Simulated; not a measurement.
## GaN: zone-centre modes at 25 GPa

Level of theory: DFT PBE, scalar-relativistic, plane waves, PAW. Settings: 420 eV plane-wave cutoff, Γ-centred 10×10×10 mesh, fixed occupations. No spin polarisation. Phonons by linear response, acoustic sum rule imposed.

The cell, relaxed at 25 GPa:
```
CELL_PARAMETERS angstrom
0.00000 2.19003 2.19003
2.19003 0.00000 2.19003
2.19003 2.19003 0.00000
ATOMIC_POSITIONS crystal
Ga 0.00000 0.00000 0.00000
N 0.75000 0.75000 0.75000
```

Other phases may be more stable at this pressure. The run warned that the force constants aren't converged on this k mesh, so the frequencies and all that is formed from them are rough.

Optical modes at Γ (transverse, no macroscopic field); i marks an imaginary frequency:
```csv
frequency (meV),degeneracy,IR intensity of the level ((D/Å)²/amu)
75.7,3,40.97
```

All 3 optical modes at Γ are real: no displacement of atoms at fixed cell lowers the energy to second order. Strains and modes at other wave vectors aren't tested by this run.

- Electronic dielectric constant ε∞ (principal values): 5.52
- Static dielectric constant ε0 (principal values): 9.2
- Refractive index √ε∞, mean: 2.35
- Kohn–Sham gap on the mesh: 2.26 eV
- Cost: 110 s on 1 thread of Intel(R) Xeon(R) Processor @ 2.50GHz (Skylake/Cascade Lake), with other jobs on the host, peak memory 0.56 GiB

Born effective charges (e):
| atom | Z*xx | Z*yy | Z*zz | mean |
| --- | --- | --- | --- | --- |
| Ga (atom 1) | 2.63 | 2.63 | 2.63 | 2.63 |
| N (atom 2) | -2.63 | -2.63 | -2.63 | -2.63 |

This zinc-blende form isn't the usual stable structure of the compound at low pressure.